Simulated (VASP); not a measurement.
Crystal: HfTe3.

```
CELL_PARAMETERS angstrom
5.94675 0.00000 0.00000
0.00000 3.98451 0.00000
-1.41911 0.00000 10.32160
ATOMIC_POSITIONS crystal
Hf 0.28725 0.75000 0.15903
Hf 0.71275 0.25000 0.84097
Te 0.43865 0.75000 0.67997
Te 0.56135 0.25000 0.32003
Te 0.76262 0.75000 0.04953
Te 0.23738 0.25000 0.95047
Te 0.90236 0.75000 0.67333
Te 0.09764 0.25000 0.32667
```

The cell is a database's computed one.

```yaml
Program: VASP 6.6.1
Task: relaxation of cell and atoms
Functional: LDA
Potentials_or_basis: VASP PAW LDA potentials, release 64 (Hf_pv, Te)
Cutoff: 600 eV
k_mesh: 6 × 10 × 4
Occupations: methfessel-paxton, width 0.1 eV
Spin: no spin polarisation
```

At the start: pressure -3.7 GPa; volume 30.57 Å³/atom.

Where does the relaxation end?

Over 29 steps the energy falls by 50.5 meV/atom and the volume is 27.11 Å³/atom (-11.3 %); space group P2_1/m (No. 11, to 0.05 Å).

Step by step:
| step | energy change (eV) | largest force (eV/Å) | pressure (GPa) | volume (Å³) |
| --- | --- | --- | --- | --- |
| 1 | 0.0000 | 0.4080 | -3.75 | 244.57 |
| 2 | -0.1191 | 1.1824 | 3.63 | 220.09 |
| 3 | -0.2084 | 0.7734 | 0.37 | 229.27 |
| 4 | -0.3066 | 0.3492 | 0.26 | 226.10 |
| 5 | -0.3174 | 0.2438 | 0.27 | 224.73 |
| 6 | -0.3458 | 0.1608 | -0.37 | 225.45 |
| 7 | -0.3458 | 0.1609 | -0.39 | 225.49 |
| 8 | -0.3521 | 0.1773 | 0.24 | 223.34 |
| 9 | -0.3521 | 0.1811 | 0.30 | 223.16 |
| 10 | -0.3577 | 0.1711 | 0.27 | 222.80 |
| 11 | -0.3715 | 0.1422 | 0.22 | 221.72 |
| 12 | -0.3850 | 0.2001 | 0.13 | 219.58 |
| 13 | -0.3930 | 0.1021 | -0.34 | 219.92 |
| 14 | -0.3941 | 0.0881 | -0.57 | 220.09 |
| 15 | -0.3989 | 0.0745 | -0.31 | 218.91 |
| 16 | -0.4009 | 0.0739 | 0.00 | 217.51 |
| 17 | -0.4022 | 0.0512 | 0.03 | 217.27 |
| 18 | -0.4029 | 0.0385 | 0.07 | 216.95 |
| 19 | -0.4031 | 0.0271 | -0.02 | 217.17 |
| 20 | -0.4031 | 0.0231 | -0.06 | 217.28 |
| 21 | -0.4032 | 0.0141 | -0.03 | 217.18 |
| 22 | -0.4033 | 0.0161 | -0.01 | 217.11 |
| 23 | -0.4034 | 0.0169 | 0.01 | 217.02 |
| 24 | -0.4035 | 0.0206 | 0.03 | 216.87 |
| 25 | -0.4035 | 0.0108 | -0.03 | 216.99 |
| 26 | -0.4035 | 0.0113 | -0.04 | 217.00 |
| 27 | -0.4036 | 0.0103 | 0.00 | 216.88 |
| 28 | -0.4036 | 0.0103 | 0.00 | 216.88 |
| 29 | -0.4036 | 0.0064 | 0.00 | 216.86 |

Final structure:
```
Hf Te
1.0
     5.81905    0.00000    0.00979
     0.00000    3.79925    0.00000
    -1.37151    0.00000    9.80668
Hf Te
2 6
Direct
  0.28968 0.75000 0.16952
  0.71032 0.25000 0.83048
  0.42377 0.75000 0.66579
  0.57623 0.25000 0.33421
  0.76423 0.75000 0.05474
  0.23577 0.25000 0.94526
  0.91306 0.75000 0.65974
  0.08694 0.25000 0.34026
```

Run time: the LDA cell relaxation behind this (8 atoms in its input) took 36 min of wall time on 4 MPI ranks of Intel Xeon Platinum 8375C (Ice Lake). Launch command: `mpirun -np 4 vasp_std > vasp.out`. The host was shared with other jobs, which can slow a run.
